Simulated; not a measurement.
# TiSi (Amm2): a series of runs

Aim: see how the results for TiSi move with the level of theory and the settings. Levels: PBEsol, RPBE, revPBE, BLYP, r2SCAN. Tasks: relaxation of cell and atoms.

Program: an electronic-structure code. These are calculated values, not measurements. Logs are shortened: lines on timing, memory, paths and dates and some standing lists are left out, and cuts for length are marked.

**1. The structure**

The structure is orthorhombic, space group Amm2 (No. 38). Conventional cell: a = 3.799 Å, b = 3.613 Å, c = 4.279 Å, α = 90.00°, β = 90.00°, γ = 90.00°. Ti (site symmetry mm2) has 8 Si at 2.62 to 2.90 Å and 4 Ti at 2.80 Å as nearest neighbours. Si (site symmetry mm2) is surrounded by 8 Ti at 2.62 to 2.90 Å and 4 Si at 2.80 Å.

The cell comes from a database or a generator and needn't be the stable form of this composition.

**2. Relaxation of cell and atoms, PBEsol**

input.yaml

```yaml
crystal:
  lattice:
    - [3.798949, 0.0, 0.0]
    - [0.0, 1.806697, 2.139481]
    - [0.0, -1.806697, 2.139481]
  atoms:
    - { symbol: Ti, position: [0.0, 0.044836, 0.044836] }
    - { symbol: Si, position: [0.5, 0.556664, 0.556664] }
hamiltonian:
  xc: pbesol
  pseudopotentials: { kind: paw }
kpoints:
  mp_grid: { grid: [7, 10, 10] }
scf:
  occupations: { method: fermi_dirac, width: 0.05 }
output:
  forces: true
  stress: true
  eigenvalues: true
relax:
  f_tol: 0.01
  max_steps: 40
  cell: { stress_tol: 0.05 }
```

Potentials or basis: built-in PAW.

On the command line:

```console
$ dft run input.yaml --threads 2 --pin off --max-ram 5632MiB --backend cpu --events-out ev --progress --plain --runs-dir out
```

Output:

```text
Warning: RAYON_NUM_THREADS=2 ignored (pool sized by the plan → 2); use --threads N
Engine: dft, x86_64-unknown-linux-gnu
Pseudopotentials: kind: paw
Pseudopotential: Ti, paw, valence charge 12, recommended cutoff 420 eV (normal), Ti.paw
Pseudopotential: Si, paw, valence charge 4, recommended cutoff 420 eV (normal), Si.paw
Functional definition: PBEsol
  exchange = pbesol_x
  correlation = pbesol_c
Crystal: 2 atoms, lattice volume = 29.369 Å³
Basis set: ecut = 420 eV, 573 PW (Γ), exchange–correlation on 54×40×40 points (8 copies of the dense FFT grid, shifted against one another)
Bands: 12, of which v1, the nominal top of the filled ones, is band 8 counted from 1 (7 counted from 0)
Symmetry: 4 space group operations
Space group: Amm2 (ITA 38), of the structure as read, at distance tolerance 3.1e-5 Å
k-points: 124 of 700 (time reversal used)
Non-local potential: Ti, projectors of the file, l = 0: 3, l = 1: 2, l = 2: 3, l = 3: 1
Non-local potential: Si, projectors of the file, l = 0: 2, l = 1: 2, l = 2: 2
PAW form: soft (Blöchl's): semilocal exchange-correlation on the pseudo side does not see the compensation charge
PAW frozen core: Ti, regenerated for the run's functional, and the local potential with it (the file was generated under x = pbe(κ = 0.804, μ = 0.2195149727645171), c = pbe(β = 0.06672455060314922))
PAW frozen core: Si, regenerated for the run's functional, and the local potential with it (the file was generated under x = pbe(κ = 0.804, μ = 0.2195149727645171), c = pbe(β = 0.06672455060314922))
PAW one-centre angular grid: Ti, 590 points (default); XC on 64 Gauss nodes
PAW one-centre angular grid: Si, 110 points (default); XC on 64 Gauss nodes
Initial density: superposition of atomic densities (neutral atoms: chi_scale 0, normalization atom), corrected by the library's trained network
Initial wavefunctions: pseudopotential atomic-orbital guess
Functional: x = pbesol(κ = 0.804, μ = 0.12345679012345678), c = pbesol(β = 0.046)
SCF iter   1: F=—  HF=-3096.625975 eV  |F-HF|=—  |Δ(HF+E_count)|=         —  Δρ=7.01e-3  dr2=1.10e-2  ethr=1.77e-3  ⟨swp⟩=5.0  Hψ=8054  notcnv=0
preconditioner: auto → none  [metal: Δε(μ)=0.098 eV  Ē_g=6.191 eV  σ=0.050 eV  W_gap=0.38  n_scr=6 (ndim 8)  ℏωp=19.4 eV  f_vac=0.000  D(μ)=1.00/eV (n_scr^D=6)  sad-step TF]
SCF iter   2: F=—  HF=-3096.623295 eV  |F-HF|=—  |Δ(HF+E_count)|=   2.68e-3  Δρ=3.40e-3  dr2=2.68e-3  ethr=6.85e-5  ⟨swp⟩=2.0  Hψ=2930  notcnv=0
SCF iter   3: F=—  HF=-3096.622670 eV  |F-HF|=—  |Δ(HF+E_count)|=   6.25e-4  Δρ=2.44e-4  dr2=1.34e-5  ethr=1.67e-5  ⟨swp⟩=2.9  Hψ=2882  notcnv=0
SCF iter   4: F=—  HF=-3096.622623 eV  |F-HF|=—  |Δ(HF+E_count)|=   4.69e-5  Δρ=6.51e-5  dr2=2.44e-6  ethr=8.38e-8  ⟨swp⟩=2.0  Hψ=2029  notcnv=0
iter 5 did not close the SCF: its close was put off for the readings that it lacked (scf_convergence_deferred on its scf_iter line)
SCF iter   5: F=-3096.622622 eV  HF=-3096.622622 eV  |F-HF|=1.66e-8  |Δ(HF+E_count)|=   7.89e-7  Δρ=1.29e-5  dr2=1.92e-8  ethr=1.52e-8  ⟨swp⟩=2.0  Hψ=1963  notcnv=0
SCF iter   6: F=-3096.622622 eV  HF=-3096.622622 eV  |F-HF|=2.19e-9  |Δ(HF+E_count)|=   1.92e-8  Δρ=3.06e-6  dr2=2.66e-9  ethr=1.20e-10  ⟨swp⟩=1.4  Hψ=4546  notcnv=0
the search or the solves at the SCF's close seem to have found levels that the self-consistency loop had missed (the run counts 1). By its estimate they hold under 1e-12 electrons; where the run keeps them, the occupations were computed again with them
SCF 1 converged in 6 iterations: F = -3096.622622 eV  dr2 = 2.66e-9
relax step   1: F+E_penalty+E_count = -3096.62262207 eV  Δ(F+E_penalty+E_count) = +0.000e0 eV  max|allowed force component| = 4.181e-2 eV/Å  Δτ_max = 0.0000 Å  P = -4.472 GPa  Ω = 29.369 Å³  (6 SCF iters, dr2 threshold 1.00e-7 eV, accepted)
Crystal: 2 atoms, lattice volume = 28.120 Å³
Basis set: ecut = 420 eV, 559 PW (Γ), exchange–correlation on 54×40×40 points (8 copies of the dense FFT grid, shifted against one another)
Initial density: handed on by an earlier stage of this run
Initial wavefunctions: those handed on with the density
iter 1 solved again at ethr=2.79e-5 eV; its pass at ethr=3.10e-3 eV (dr2=4.47e-3 eV) is discarded
SCF iter   1: F=—  HF=-3096.640880 eV  |F-HF|=—  |Δ(HF+E_count)|=         —  Δρ=3.10e-3  dr2=4.47e-3  ethr=2.79e-5  ⟨swp⟩=1.0  Hψ=10758  notcnv=0
preconditioner: auto → none  [metal: Δε(μ)=0.046 eV  Ē_g=6.380 eV  σ=0.050 eV  W_gap=0.22  n_scr=6 (ndim 8)  ℏωp=19.8 eV  f_vac=0.000  D(μ)=1.12/eV (n_scr^D=6)]
SCF iter   2: F=—  HF=-3096.639834 eV  |F-HF|=—  |Δ(HF+E_count)|=   1.05e-3  Δρ=1.07e-3  dr2=1.75e-4  ethr=2.79e-5  ⟨swp⟩=2.2  Hψ=1922  notcnv=0
SCF iter   3: F=—  HF=-3096.639799 eV  |F-HF|=—  |Δ(HF+E_count)|=   3.49e-5  Δρ=3.35e-4  dr2=1.17e-5  ethr=1.10e-6  ⟨swp⟩=2.1  Hψ=1953  notcnv=0
iter 4 did not close the SCF: its close was put off for the readings that it lacked (scf_convergence_deferred on its scf_iter line)
SCF iter   4: F=-3096.639805 eV  HF=-3096.639805 eV  |F-HF|=1.02e-7  |Δ(HF+E_count)|=   6.51e-6  Δρ=3.38e-5  dr2=1.42e-7  ethr=7.32e-8  ⟨swp⟩=2.2  Hψ=1979  notcnv=0
iter 5 did not close the SCF: its close was put off for the readings that it lacked (scf_convergence_deferred on its scf_iter line)
SCF iter   5: F=-3096.639805 eV  HF=-3096.639805 eV  |F-HF|=8.83e-10  |Δ(HF+E_count)|=   1.22e-7  Δρ=3.88e-6  dr2=2.08e-9  ethr=8.85e-10  ⟨swp⟩=2.5  Hψ=2202  notcnv=0
SCF iter   6: F=-3096.639805 eV  HF=-3096.639805 eV  |F-HF|=3.82e-11  |Δ(HF+E_count)|=  4.58e-10  Δρ=5.28e-7  dr2=5.39e-11  ethr=1.30e-11  ⟨swp⟩=1.1  Hψ=4486  notcnv=0
the search or the solves at the SCF's close seem to have found levels that the self-consistency loop had missed (the run counts 1). By its estimate they hold under 1e-12 electrons; where the run keeps them, the occupations were computed again with them
SCF 2 converged in 6 iterations: F = -3096.639805 eV  dr2 = 5.39e-11
relax step   2: F+E_penalty+E_count = -3096.63980525 eV  Δ(F+E_penalty+E_count) = -1.718e-2 eV  max|allowed force component| = 3.943e-2 eV/Å  Δτ_max = 0.0087 Å  P = +1.164 GPa  Ω = 28.120 Å³  energy of the carried Pulay correction = +2.014e-4 eV  (6 SCF iters, dr2 threshold 2.00e-7 eV, accepted)
Crystal: 2 atoms, lattice volume = 28.272 Å³
iter 1 solved again at ethr=4.81e-7 eV; its pass at ethr=3.10e-3 eV (dr2=7.69e-5 eV) is discarded
SCF iter   1: F=—  HF=-3096.641410 eV  |F-HF|=—  |Δ(HF+E_count)|=         —  Δρ=6.84e-4  dr2=9.50e-5  ethr=4.81e-7  ⟨swp⟩=2.1  Hψ=10013  notcnv=0
[... 10 lines left out ...]
Crystal: 2 atoms, lattice volume = 28.285 Å³
Basis set: ecut = 420 eV, 561 PW (Γ), exchange–correlation on 54×40×40 points (8 copies of the dense FFT grid, shifted against one another)
[... 11 lines left out ...]
relax step   4: F+E_penalty+E_count = -3096.64181532 eV  Δ(F+E_penalty+E_count) = -4.687e-4 eV  max|allowed force component| = 5.571e-3 eV/Å  Δτ_max = 0.0106 Å  P = -0.147 GPa  Ω = 28.285 Å³  energy of the carried Pulay correction = +1.742e-4 eV  (6 SCF iters, dr2 threshold 2.00e-7 eV, accepted)
Crystal: 2 atoms, lattice volume = 28.263 Å³
iter 1 solved again at ethr=1.50e-7 eV; its pass at ethr=3.10e-3 eV (dr2=2.40e-5 eV) is discarded
SCF iter   1: F=—  HF=-3096.642095 eV  |F-HF|=—  |Δ(HF+E_count)|=         —  Δρ=4.23e-4  dr2=2.84e-5  ethr=1.50e-7  ⟨swp⟩=2.0  Hψ=10009  notcnv=0
preconditioner: auto → none  [metal: Δε(μ)=0.027 eV  Ē_g=6.365 eV  σ=0.050 eV  W_gap=0.13  n_scr=6 (ndim 8)  ℏωp=19.8 eV  f_vac=0.000  D(μ)=1.06/eV (n_scr^D=6)]
SCF iter   2: F=—  HF=-3096.642049 eV  |F-HF|=—  |Δ(HF+E_count)|=   4.67e-5  Δρ=1.79e-4  dr2=3.42e-6  ethr=1.50e-7  ⟨swp⟩=2.5  Hψ=2023  notcnv=0
iter 3 did not close the SCF: its close was put off for the readings that it lacked (scf_convergence_deferred on its scf_iter line)
SCF iter   3: F=-3096.642049 eV  HF=-3096.642049 eV  |F-HF|=1.54e-8  |Δ(HF+E_count)|=   5.60e-8  Δρ=3.89e-5  dr2=1.38e-7  ethr=2.14e-8  ⟨swp⟩=1.9  Hψ=1892  notcnv=0
iter 4 did not close the SCF: its close was put off for the readings that it lacked (scf_convergence_deferred on its scf_iter line)
SCF iter   4: F=-3096.642049 eV  HF=-3096.642049 eV  |F-HF|=7.08e-10  |Δ(HF+E_count)|=   2.86e-8  Δρ=6.76e-6  dr2=4.14e-9  ethr=8.64e-10  ⟨swp⟩=2.6  Hψ=2120  notcnv=0
iter 5 did not close the SCF: its close was put off for the readings that it lacked (scf_convergence_deferred on its scf_iter line)
SCF iter   5: F=-3096.642049 eV  HF=-3096.642049 eV  |F-HF|=9.09e-12  |Δ(HF+E_count)|=   1.19e-9  Δρ=6.91e-7  dr2=4.88e-11  ethr=2.59e-11  ⟨swp⟩=2.5  Hψ=2360  notcnv=0
SCF iter   6: F=-3096.642049 eV  HF=-3096.642049 eV  |F-HF|=9.09e-13  |Δ(HF+E_count)|=  1.27e-11  Δρ=6.00e-8  dr2=4.67e-13  ethr=1.00e-12  ⟨swp⟩=1.0  Hψ=3496  notcnv=0
SCF 5 converged in 6 iterations: F = -3096.642049 eV  dr2 = 4.67e-13
relax step   5: F+E_penalty+E_count = -3096.64204866 eV  Δ(F+E_penalty+E_count) = -2.333e-4 eV  max|allowed force component| = 5.503e-4 eV/Å  Δτ_max = 0.0020 Å  P = -0.011 GPa  Ω = 28.263 Å³  energy of the carried Pulay correction = +1.777e-4 eV  (6 SCF iters, dr2 threshold 2.00e-7 eV, accepted)
Initial wavefunctions: pseudopotential atomic-orbital guess (no wavefunctions were taken with the density)
iter 1 solved again at ethr=3.84e-8 eV; its pass at ethr=3.10e-3 eV (dr2=6.14e-6 eV) is discarded
SCF iter   1: F=—  HF=-3096.641938 eV  |F-HF|=—  |Δ(HF+E_count)|=         —  Δρ=3.08e-5  dr2=2.87e-8  ethr=3.84e-8  ⟨swp⟩=2.9  Hψ=11885  notcnv=0
SCF iter   2: F=—  HF=-3096.641897 eV  |F-HF|=—  |Δ(HF+E_count)|=   4.07e-5  Δρ=1.51e-5  dr2=7.08e-9  ethr=1.79e-10  ⟨swp⟩=2.7  Hψ=2500  notcnv=0
SCF iter   3: F=—  HF=-3096.641898 eV  |F-HF|=—  |Δ(HF+E_count)|=   1.40e-8  Δρ=1.49e-6  dr2=5.43e-10  ethr=4.43e-11  ⟨swp⟩=2.4  Hψ=2361  notcnv=0
iter 4 did not close the SCF: its close was put off for the readings that it lacked (scf_convergence_deferred on its scf_iter line)
SCF iter   4: F=-3096.641898 eV  HF=-3096.641898 eV  |F-HF|=4.55e-12  |Δ(HF+E_count)|=  1.41e-11  Δρ=4.65e-7  dr2=1.94e-11  ethr=3.40e-12  ⟨swp⟩=2.3  Hψ=1966  notcnv=0
iter 5 did not close the SCF: its close was put off for the readings that it lacked (scf_convergence_deferred on its scf_iter line)
SCF iter   5: F=-3096.641898 eV  HF=-3096.641898 eV  |F-HF|=0.00e0  |Δ(HF+E_count)|=  1.27e-11  Δρ=6.39e-8  dr2=7.70e-13  ethr=1.00e-12  ⟨swp⟩=1.0  Hψ=1488  notcnv=0
SCF iter   6: F=-3096.641898 eV  HF=-3096.641898 eV  |F-HF|=0.00e0  |Δ(HF+E_count)|=  9.09e-13  Δρ=1.16e-8  dr2=3.70e-14  ethr=1.00e-12  ⟨swp⟩=3.0  Hψ=5074  notcnv=0
SCF 6 converged in 6 iterations: F = -3096.641898 eV  dr2 = 3.70e-14
relax step   6: F+E_penalty+E_count = -3096.64189751 eV  Δ(F+E_penalty+E_count) = +1.511e-4 eV  max|allowed force component| = 5.504e-4 eV/Å  Δτ_max = 0.0000 Å  P = -0.015 GPa  Ω = 28.263 Å³  stress off target by 4.14e-2 GPa  SCF on the basis re-selected at this cell (its energy is not comparable with the rows above)  (6 SCF iters)
basis re-selected at this cell: Δ(F+E_penalty+E_count) = +1.511e-4 eV, ΔP = -0.004 GPa vs the last step (what re-selecting the basis moved, of the pressure what is left beyond the Pulay correction that the steps carried, after the strain that the cell walked since its last selection, with what the two solves' SCF thresholds leave and, on support functions, any second-order correction that the steps lacked; it is no measure of the basis error at this ecutwfc). This SCF's stress stands 4.14e-2 GPa from its target on what of the cell is left free (relax.cell.stress_tol is 5.00e-2 GPa) and its largest allowed force component is 5.50e-4 eV/Å (relax.f_tol is 1.00e-2 eV/Å): within both
SCF converged after 6 iterations
Free energy (F): -3096.641898 eV
Harris-Foulkes:  -3096.641898 eV  (|F-HF|=0.00e0)
Internal energy: -3096.633157 eV  (E = F + TS)
E sigma→0 (E₀):  -3096.637527 eV
Entropy (-TS):   -0.008741 eV (-4.370 meV/atom)
Fermi energy:    13.800640 eV
--- Per-component energies (eV) ---
  E_band       = -120.050458
  E_kinetic    = 318.164246
  E_local      = -944.502959  (includes V_loc(G=0)·N_el)
  E_nonlocal   = 35.284235
  E_hartree    = 408.467569
  E_xc         = -154.143356
  E_vxc        = -171.998955  (∫ρ·V_xc dr)
  E_paw        = -1521.976473  (= ΣΔE_a)
  E_vpaw       = -173.932282  (= ΣTr[D̂ρ^β])
  E_aug_tail   = 0.000124  (compensation charges beyond the density's cutoff)
  E_ewald      = -1238.097488
  E_core_change = 0.170945  (= ΣΔE_core)
  E_smearing   = -0.008741  (= −TS)
  E_closure    = 0.000000  (closes the sum)
  Σ components = -3096.641898   (vs F -3096.641898, Δ=0.00e0)
--- Forces (eV/Å), atoms counted from 1 ---
  atom   1  Ti     0.00000000     0.00000000     0.00055037
  atom   2  Si    -0.00000000    -0.00000000    -0.00055037
  max |Σ_I F_I| component: 2.90e-9 eV/Å
--- Stress (GPa, compression-positive) ---
       -0.015549      -0.000000      -0.000000
       -0.000000      -0.041357       0.000000
       -0.000000       0.000000       0.010929
  P = ⅓ Tr σ = -0.0153 GPa (-0.153 kbar)
--- Band table (eV; the first three rows and the last of 124) ---
  k-point 0: bands = ["-42.5501", "-19.0812", "-18.6172", "-18.4965", "1.8653", "11.2614", "11.9855", "12.6093", "15.6094", "16.2596", "16.9489", "19.3603"]
  k-point 1: bands = ["-42.5419", "-19.0729", "-18.6548", "-18.5198", "2.0738", "11.4300", "11.8522", "12.6138", "15.7787", "16.2963", "16.7013", "18.1170"]
  k-point 2: bands = ["-42.5201", "-19.0512", "-18.8010", "-18.5306", "2.6882", "11.5279", "11.7388", "12.3584", "16.0750", "16.2416", "16.5181", "16.5797"]
  k-point 123: bands = ["-42.3809", "-19.1451", "-19.0660", "-18.9455", "8.9046", "9.6160", "10.3889", "11.2563", "15.4114", "16.1896", "17.0725", "18.0368"]
--- Relaxed structure (5 steps of the walk, 5 accepted, 1 SCFs on fresh bases) ---
  F+E_penalty+E_count = -3096.64189751 eV   max|allowed force component| = 5.504e-4 eV/Å   (the final SCF, on the basis selected at the relaxed cell)
  cell:  # Å, volume = 28.2633 Å³
    - [3.802004491409866, 1.390208159539404e-18, 6.586271527281738e-18]
    - [4.3703897327065e-18, 1.794786734049895, 2.0709405409371415]
    - [3.0480845839849125e-18, -1.794786734049895, 2.0709405409371415]
  atoms:
    - { symbol: Ti, position: [-3.664562135370468e-19, 0.05069693478983307, 0.05069693478983307] }
    - { symbol: Si, position: [0.5, 0.5508030652101669, 0.5508030652101669] }
```

Wall time 7.8 s (2 threads of Intel Xeon 6975P-C (Granite Rapids), shared host); peak memory 0.41 GiB.

Results:

```
Free energy                            : -3096.6419 eV
Relaxed volume                         : 14.13 Å³/atom
Relaxed cell                           : a = 3.802 Å, b = 2.740 Å, c = 2.740 Å, α = 81.83°, β = 90.00°, γ = 90.00°
Space group after relaxing (to 0.05 Å) : Cmmm (No. 65)
Energy gained by relaxing              : 9.6 meV/atom
Ionic steps                            : 6
Pressure after relaxing                : 0.0 GPa
Band gap on the k mesh                 : none (metal or under the smearing width)
```

Step by step:
| step | energy change (eV) | largest force (eV/Å) | volume (Å³) |
| --- | --- | --- | --- |
| 1 | 0.0000 | 0.0418 | 29.37 |
| 2 | -0.0172 | 0.0394 | 28.12 |
| 3 | -0.0187 | 0.0293 | 28.27 |
| 4 | -0.0192 | 0.0056 | 28.28 |
| 5 | -0.0194 | 0.0006 | 28.26 |
| 6 | -0.0193 | 0.0006 | 28.26 |

Final structure:
```cif
data_structure
_symmetry_space_group_name_H-M 'P 1'
_symmetry_Int_Tables_number 1
_cell_length_a 3.8020
_cell_length_b 2.7404
_cell_length_c 2.7404
_cell_angle_alpha 81.828
_cell_angle_beta 90.000
_cell_angle_gamma 90.000
_cell_volume 28.26
loop_
_atom_site_label
_atom_site_type_symbol
_atom_site_fract_x
_atom_site_fract_y
_atom_site_fract_z
_atom_site_occupancy
Ti1 Ti 0.00000 0.05070 0.05070 1
Si1 Si 0.50000 0.55080 0.55080 1
```

Levels at points of the mesh, in eV from the Fermi level:
```csv
k point,band 5,band 6,band 7,band 8,band 9,band 10,band 11,band 12
"(0.00, 0.00, 0.00)",-11.94,-2.54,-1.82,-1.19,1.81,2.46,3.15,5.56
"(0.00, 0.00, -0.50)",-7.62,-6.48,-3.02,-0.84,1.75,2.51,4.51,4.80
"(0.00, -0.50, -0.50)",-5.76,-3.73,-1.55,-1.32,-0.96,-0.38,3.00,3.26
```

Caveat: the plane-wave basis is chosen anew once the cell has moved, so the energies of steps on either side of that aren't comparable; the PAW data sets come from PBE, with cores solved anew for the run's functional, which leaves a small shift of forces and pressure.

(Continued in part 2 of 2.)
